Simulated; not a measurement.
# Energy ranking of Pt structures

The calculation used DFT r2SCAN, scalar-relativistic, plane waves, PAW. Settings: cutoff 500 eV, Γ-centred meshes no coarser than 0.19 Å⁻¹ for metals and 0.3 Å⁻¹ for insulators (2π included), Gaussian smearing.

All energies are static (0 K, no zero-point motion). Larger cells and other orderings weren't all tried, so the list isn't exhaustive. The k mesh leaves about 4 meV/atom of noise in metals. Spin–orbit coupling is left out. No run is spin-polarised.

```
 #                    started from         space group  atoms  V (Å³/atom)  ΔE (meV/atom)  gap on mesh (eV)
 1     alpha-gallium type, changed    I4/mmm (No. 139)      1         15.5              0              0.00
 2                   database cell     Fm-3m (No. 225)      1         15.3              4              0.00
 3                       dhcp type  P6_3/mmc (No. 194)      4         15.3             38              0.00
 4              samarium (9R) type      R-3m (No. 166)      3         15.4             48              0.00
 5  black phosphorus type, changed       Fmmm (No. 69)      2         15.9             49              0.00
 6       lonsdaleite type, changed  P6_3/mmc (No. 194)      4         15.9             57              0.00
 7                   database cell  P6_3/mmc (No. 194)      2         15.4             65              0.00
 8           simple hexagonal type    P6/mmm (No. 191)      1         16.5             87              0.00
 9                   database cell     Im-3m (No. 229)      1         15.5             98              0.00
10                      omega type    P6/mmm (No. 191)      3         15.7            154              0.00
11                   beta-tin type  I4_1/amd (No. 141)      2         16.8            274              0.00
12        beta-tungsten (A15) type     Pm-3n (No. 223)      8         15.9            278              0.00
13               simple cubic type     Pm-3m (No. 221)      1         17.6            431              0.00
14          graphite type, changed  P6_3/mmc (No. 194)      4         20.3            955              0.00
15                    diamond type     Fd-3m (No. 227)      2         23.4           1135              0.00
```

The first two are tied within the noise. The first: Space group I4/mmm (No. 139), tetragonal, a = 3.379 Å, c = 2.712 Å. Pt has 10 Pt at 2.71–2.75 Å and 4 Pt at 3.38 Å.

```
Pt
1.0
    -1.68930    1.68930    1.35587
     1.68930   -1.68930    1.35587
     1.68930    1.68930   -1.35587
Pt
1
Direct
  0.00000 0.00000 0.00000
```

The second: Space group Fm-3m (No. 225), cubic, a = 3.940 Å. Around Pt lie 12 Pt at 2.79 Å.

Run times: 27 of the runs behind this (r2SCAN cell relaxation) took 1.9 s to 6.7 min of wall time each (median 62 s), on 1 to 8 threads of various Arm Neoverse and Intel Xeon processors (where recorded). Some hosts were shared with other jobs. The program was a development build.
